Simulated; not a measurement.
Co: the effect of functional

Crystal: Co.

```
Co
1.0
     2.42013    0.00000    0.00000
    -1.21006    2.09589    0.00000
     0.00000    0.00000    7.92312
Co
4
Cartesian
  1.2101 0.6986 5.9423
  0.0000 0.0000 3.9616
  0.0000 1.3973 1.9808
  0.0000 0.0000 0.0000
```

The cell isn't the ideal one: volume scaled by 0.94.

Alike in all runs:

- Program: an electronic-structure code
- Task: single point
- Potentials or basis: all-electron LAPW, scalar-relativistic
- Cutoff: 305 eV (chosen from the basis error)
- Basis error allowed: 0.002 eV/atom
- k mesh: 12 × 12 × 4
- Occupations: fermi-dirac, width 0.05 eV
- Spin: collinear spin, ferromagnetic start
- Starting moments: [2.0, 2.0, 2.0, 2.0] μB

| functional | pressure (GPa) | moment (μB) |
| --- | --- | --- |
| LDA | -0.9 | 6.05 |
| PBEsol | 8.8 | 6.24 |
| r2SCAN | ? | ? |

Problem. What does the run with functional r2SCAN give?

Solution. Pressure 16.4 GPa; moment 7.02 μB.

Runs at the PBE level aren't shown here.

Wall times with 4 atoms in the input: PBEsol single point, 22 s; LDA single point, 22 s; r2SCAN single point, 38 s. They ran on 4 threads of Intel Xeon Platinum 8375C (Ice Lake). The times give a sense of scale, and aren't a controlled comparison. The hosts were shared, and the program was a development build.
